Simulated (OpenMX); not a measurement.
CrB2:

```
CELL_PARAMETERS angstrom
2.97000 0.00000 0.00000
-1.48500 2.57210 0.00000
0.00000 0.00000 3.07000
ATOMIC_POSITIONS crystal
Cr 0.00000 0.00000 0.00000
B 0.66667 0.33333 0.50000
B 0.33333 0.66667 0.50000
```

```yaml
Program: OpenMX 3.8.5
Task: single point
Functional: PBE
Potentials_or_basis: OpenMX 2013 PBE set, Cr6.0-s3p2d2, B7.0-s2p2d1, grid cutoff 400 Ry
k_mesh: 11 × 11 × 9
Occupations: fermi-dirac, width 0.05 eV
Spin: collinear spin, ferromagnetic start
Starting_moments: "[3.0, 0.0, 0.0] μB"
```

On this cell: pressure -2.0 GPa; largest force under 0.003 eV/Å; net moment 1.42 μB per cell; site moments Cr +1.59; B -0.08 μB; band gap on the k mesh none (metal or under the smearing width).

The same run follows on a disturbed copy (atoms moved at random, drawn with an rms of 0.05 Å):

```
Cr B
1.0
     2.97000    0.00000    0.00000
    -1.48500    2.57210    0.00000
     0.00000    0.00000    3.07000
Cr B
1 2
Cartesian
  -0.0009 0.0522 0.0087
  1.4756 0.8775 1.4885
  0.0186 1.6813 1.5774
```

**Question.** What does the disturbed cell give?

**Answer.** The energy (extrapolated to zero smearing) moves by +22.8 meV/atom; pressure -1.2 GPa; largest force 1.344 eV/Å; net moment 1.40 μB per cell; site moments Cr +1.57; B -0.08 μB; band gap on the k mesh none (metal or under the smearing width).

Forces in eV/Å, atoms in the order of the input:
```
Cr   0.039 -0.599 -0.098
B    0.532 -0.555  0.500
B   -0.573  1.149 -0.400
```

Caveats: the basis of atomic orbitals isn't converged, which shifts pressures, moduli and gaps; a cell with one magnetic atom can't hold antiferromagnetic order, which such compounds often take.

Of two timed runs behind this (PBE single point; inputs of 3 atoms), the shorter took 8.6 min of wall time and the longer 9.3 min, on one thread of Arm Neoverse V1. Launch command: `openmx CrB2.dat -nt 1 > CrB2.std`. The hosts were shared with other jobs, which can slow a run.
